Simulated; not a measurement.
**Calculated field gradients at the nuclei for BaSeO₄**

The cell is a Materials Project structure (computed, not necessarily an observed phase).

```
Ba Se O
1.0
     9.09971    0.00000    0.00000
     0.00000    5.69227    0.00000
     0.00000    0.00000    7.40286
Ba Se O
4 4 16
Direct
  0.68232 0.25000 0.34231
  0.31768 0.75000 0.65769
  0.81768 0.75000 0.84231
  0.18232 0.25000 0.15769
  0.56391 0.25000 0.81443
  0.43609 0.75000 0.18557
  0.93609 0.75000 0.31443
  0.06391 0.25000 0.68557
  0.41877 0.51487 0.31662
  0.58123 0.01487 0.68338
  0.08123 0.48513 0.81662
  0.91877 0.98513 0.18338
  0.58123 0.48513 0.68338
  0.41877 0.98513 0.31662
  0.91877 0.51487 0.18338
  0.08123 0.01487 0.81662
  0.89981 0.25000 0.59300
  0.10019 0.75000 0.40700
  0.60019 0.75000 0.09300
  0.39981 0.25000 0.90700
  0.19957 0.25000 0.53757
  0.80043 0.75000 0.46243
  0.30043 0.75000 0.03757
  0.69957 0.25000 0.96243
```

Atoms are numbered from 1 in the order listed; like atoms form one site, named after its first atom.

Method: Kohn–Sham DFT, PBE, plane waves and PAW, scalar-relativistic, 420 eV cutoff, Γ-centred 3×4×4 k-points, Fermi–Dirac smearing 0.02 eV.

C_Q = eQV_zz/h, which is 24.18 MHz for Q = 1 b and V_zz = 10²¹ V/m²; η = (V_xx − V_yy)/V_zz.

Ba-135: I = 3/2, Q = 153.0 mb; ¹⁷O: I = 5/2, Q = -25.58 mb. Q values from Pyykkö, Mol. Phys. 116, 1328 (2018).

(1) Which values are expected at the nuclei?

Results:

(1) 

```csv
site,atoms (order as listed),first shell,"V_xx, V_yy, V_zz (10²¹ V/m²)",η,C_Q (MHz)
Ba,"1, 2, 3, 4",12 O at 2.71–3.47 Å,"-0.74, -5.98, 6.71",0.78,24.8
Se,"5, 6, 7, 8",4 O at 1.64–1.66 Å,"0.23, 0.63, -0.86",0.46,–
O9,"9, 10, 11, 12, 13, 14, …",1 Se at 1.66 Å; also 3 Ba at 2.84–3.00 Å,"-7.80, -8.10, 15.90",0.02,-9.83
O17,"17, 18, 19, 20",1 Se at 1.64 Å; also 1 Ba at 2.71 Å,"-8.20, -8.44, 16.64",0.01,-10.3
O21,"21, 22, 23, 24",1 Se at 1.65 Å; also 3 Ba at 2.82–3.17 Å,"-8.25, -8.36, 16.61",0.01,-10.3
```

At O9, O17 and O21 V_zz points along its bond to Se (within 2°) in each case.

Se has no stable isotope with a ground-state quadrupole moment in the table, so no C_Q is given.

The largest force is 0.5 eV/Å, so the atoms aren't at the calculated equilibrium and relaxing them would move these values. Without spin–orbit coupling (the program notes it for Ba) the gradients can shift by some per cent, and by up to a factor of two, as the program warns.

Time and hardware: the run behind this (24 atoms in its input) took 46 s (wall time) on one thread of Intel Xeon Platinum 8581C (Emerald Rapids), with a peak memory of 1.1 GiB. The command was `dft run input.yaml --threads 1 --pin off --max-ram 3072MiB --backend cpu --events-out ev --progress --plain --runs-dir out`. The host was shared, so the time is rough. The program was a development build.
